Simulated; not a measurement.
## InHg: changes ranked by their effect on the pressure

```yaml
crystal:
  lattice:
    - [1.78600, 1.03115, 4.38933]
    - [-1.78600, 1.03115, 4.38933]
    - [0.00000, -2.06230, 4.38933]
  atoms:
    - { symbol: In, position: [0.50000, 0.50000, 0.50000] }
    - { symbol: Hg, position: [0.00000, 0.00000, 0.00000] }
```

Atom numbers follow the list: In1, Hg2.

The conventional cell has a = 3.572 Å, b = 3.572 Å, c = 13.168 Å, α = 90.00°, β = 90.00°, γ = 120.00°. In (atom 1) has 6 Hg at 3.01 Å as nearest neighbours. Hg (atom 2) has 6 In at 3.01 Å as nearest neighbours.

The cell is COD entry 2106113, as deposited and not checked against the literature; nothing was relaxed.

All numbers below come from an electronic-structure code, DFT, PBE, all-electron LAPW, scalar-relativistic.

Numerical set-up: a Γ-centred 11×11×11 k mesh, Fermi–Dirac smearing of 0.05 eV, basis error target 1 meV/atom, no spin polarisation.

Spin–orbit coupling is off unless a change turns it on.

In this reference run the pressure is 4.6 GPa (positive in compression). Each change below is made alone, on the same k mesh, with fractional coordinates held unless an atom is moved; x, y and z are the Cartesian axes.

(1) One change shifts the pressure by +4.5 GPa. Which?
A. spin-orbit coupling on
B. functional lda
C. functional pbesol
D. no relativity
E. functional r2scan
F. volume scaled by 0.98

Answers

(1) D. The others give: spin-orbit coupling on, -0.9 GPa; functional r2scan, -2.3 GPa; functional lda, -6.1 GPa; functional pbesol, -4.1 GPa; volume scaled by 0.98, +1.1 GPa.

Cost: 7 timed runs behind this (inputs of 2 atoms) took 39 s to 7.8 min of wall time each (median 48 s), on one thread of Arm Neoverse V1 (where recorded). Some hosts were shared, and the program was a development build.
